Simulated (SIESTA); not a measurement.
Crystal: NiPt.

```
CELL_PARAMETERS angstrom
2.70994 0.00000 0.00000
0.00000 2.70994 0.00000
0.00000 0.00000 3.57832
ATOMIC_POSITIONS crystal
Pt 0.00000 0.00000 0.00000
Ni 0.50000 0.50000 0.50000
```

The cell comes from a database or a generator and needn't be the stable form of this composition.

Base run:

```yaml
Program: SIESTA 5.4.2
Functional: PBE
Potentials_or_basis: PseudoDojo 0.4 standard (PBE files)
Basis: DZP (energy shift 0.003 Ry; two zetas on semicore shells)
Grid_cutoff: 800 Ry
Energy_shift: 0.003 Ry
k_mesh: 10 × 10 × 8
Occupations: fermi-dirac, width 0.05 eV
Spin: collinear spin, ferromagnetic start
Starting_moments: "[0.0, 1.0] μB"
Fixed_moment: 1 μB
```

Its results: pressure 5.2 GPa.

Q: The run is repeated on the same cell with these changes: fixed moment from 1 μB to 0 μB. What comes out?

A: Pressure 3.7 GPa.

Caveats: short orbitals over semicore shells can move pressures by several GPa; the basis of atomic orbitals isn't converged, which shifts pressures, moduli and gaps; the total moment is fixed, so each spin has its own Fermi level.

Two timed runs behind this (PBE single point; inputs of 2 atoms) took 2.5 min of wall time each, on one thread of Intel Xeon Platinum 8375C (Ice Lake). Launch command of the longer: `siesta < NiPt.fdf > NiPt.out 2>&1`. The hosts were shared, so the times are rough.
